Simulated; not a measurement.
Crystal: CuO.

```
CELL_PARAMETERS angstrom
1.99097 -2.15355 0.00000
1.99097 2.15355 0.00000
0.00000 0.00000 5.15593
ATOMIC_POSITIONS crystal
Cu 0.50000 0.00000 0.00000
Cu 0.00000 0.50000 0.50000
O 0.50000 0.50000 0.25000
O 0.50000 0.50000 0.75000
```

Measurements of this composition are mostly on another form, of space group No. 15.

```yaml
Program: an electronic-structure code
Task: relaxation of cell and atoms
Functional: PBEsol
Potentials_or_basis: built-in PAW
Cutoff: "420 eV (not typed: the program's choice for these potentials)"
k_mesh: 9 × 9 × 5
Occupations: fermi-dirac, width 0.05 eV
Spin: no spin polarisation
Hubbard_terms: Cu d U = 5 eV
```

At the start: volume 11.05 Å³/atom.

**Question.** Where does the relaxation end?

**Answer.** It ends after 10 steps and the volume is 10.84 Å³/atom (-1.9 %); space group Cccm (No. 66, to 0.05 Å).

The path:
```csv
step,energy change (eV),largest force (eV/Å),volume (Å³)
1,0.0000,0.0000,44.21
2,-0.0093,0.0000,43.78
3,-0.0146,0.0000,43.29
4,-0.0150,0.0000,43.37
5,-0.0150,0.0000,43.37
6,-0.0124,0.0000,43.37
7,-0.0128,0.0000,43.36
8,-0.0130,0.0000,43.36
9,-0.0130,0.0000,43.36
10,-0.0131,0.0000,43.36
```

Final structure:
```
Cu O
1.0
     2.04839   -2.06887    0.00000
     2.04839    2.06887    0.00000
     0.00000    0.00000    5.11633
Cu O
2 2
Direct
  0.50000 0.00000 0.00000
  0.00000 0.50000 0.50000
  0.50000 0.50000 0.25000
  0.50000 0.50000 0.75000
```

Caveat: the plane-wave basis is chosen anew once the cell has moved, so the energies of steps on either side of that aren't comparable; the pressure holds a Pulay correction of +0.7 GPa for the finite cutoff; the run has no spin polarisation; U without spin polarisation on a metal has little footing; the PAW data sets come from PBE, with cores solved anew for the run's functional, which leaves a small shift of forces and pressure.

Cost: the PBEsol+U cell relaxation behind this (4 atoms in its input) needed 1.9 min on 2 threads of Intel Xeon at 2.5 GHz (Skylake/Cascade Lake), with a peak memory of 0.47 GiB. Command: `dft run input.yaml --threads 2 --pin off --max-ram 5632MiB --backend cpu --events-out ev --progress --plain --runs-dir out`. The host was shared, and the program was a development build.
